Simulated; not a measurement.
# ThSiO₄: gradients before and after relaxing the atoms

Start: a measured structure from the Crystallography Open Database (COD), atoms as given.

Space group P2_1/c (No. 14); a = 6.4972, b = 6.9659, c = 8.0777 Å, β = 125.89°.

| site | Wyckoff | site symmetry | x | y | z |
| --- | --- | --- | --- | --- | --- |
| Th | 4e | 1 | 0.6841 | 0.6548 | 0.7828 |
| Si | 4e | 1 | 0.1907 | 0.6626 | 0.8024 |
| O9 | 4e | 1 | 0.6066 | 0.3375 | 0.6118 |
| O13 | 4e | 1 | 0.8960 | 0.7851 | 0.1198 |
| O17 | 4e | 1 | 0.8460 | 0.3926 | 0.0200 |
| O21 | 4e | 1 | 0.6787 | 0.9962 | 0.7496 |

One atom of each set is listed.

Computed with an electronic-structure code: DFT, PBE, plane waves and PAW, scalar-relativistic, 420 eV cutoff, Γ-centred 4×3×3 k-points, Fermi–Dirac smearing 0.02 eV.

The largest force at the start is 0.68 eV/Å. Relaxing the ions at fixed cell moves them by 0.022 Å at most (atom 10, O) and 0.012 Å rms. End positions:

Th (0.6836, 0.6543, 0.7825)
Si (0.1895, 0.6629, 0.8019)
O9 (0.6063, 0.3405, 0.6108)
O13 (0.8956, 0.7857, 0.1189)
O17 (0.8456, 0.3931, 0.0191)
O21 (0.6771, 0.9975, 0.7498)

| site | moved (Å) | first shell before | first shell after | V_zz before (10²¹ V/m²) | η before |
| --- | --- | --- | --- | --- | --- |
| Th | 0.004 | 9 O at 2.39–2.79 Å | 9 O at 2.39–2.81 Å | 33.9 | 0.53 |
| Si | 0.007 | 4 O at 1.62–1.63 Å | 4 O at 1.63–1.64 Å | -1.86 | 0.69 |
| O9 | 0.022 | 1 Si at 1.62 Å | 1 Si at 1.64 Å | 2.90 | 0.33 |
| O13 | 0.008 | 1 Si at 1.63 Å | 1 Si at 1.63 Å | 4.22 | 0.62 |
| O17 | 0.007 | 1 Si at 1.63 Å | 1 Si at 1.64 Å | 3.29 | 0.58 |
| O21 | 0.015 | 1 Si at 1.63 Å | 1 Si at 1.64 Å | 4.43 | 0.48 |

(1) How do the gradients change?

## Answers

(1) 

```tsv
site	V_zz after	η after	change of V_zz
Th	34.8	0.46	+0.82
Si	-1.90	0.53	-0.04
O9	3.20	0.31	+0.30
O13	4.22	0.61	0.00
O17	3.43	0.56	+0.14
O21	4.56	0.47	+0.13
```

The largest change of V_zz is on Th, from 33.9 to 34.8. In per cent, |V_zz| changes by +2 on Th, +2 on Si, 0 to +10 on O (all sites that start above 0.5). Where |V_zz| stays above 0.1, η moves most on Si, from 0.69 to 0.53.

Spin–orbit coupling is left out, which shifts gradients on Th by tens of per cent.
Before: At this cell the principal stresses reach 5 GPa in size with PBE, which can matter for small gradients.

Cost: of two timed runs behind this (inputs of 24 atoms), the shorter took 61 s of wall time and the longer 3 min, on one thread of Arm Neoverse V2. Launch command: `dft run input.yaml --threads 1 --pin off --max-ram 3072MiB --backend cpu --events-out ev --progress --plain --runs-dir out`. The hosts were shared with other jobs. The program was a development build.
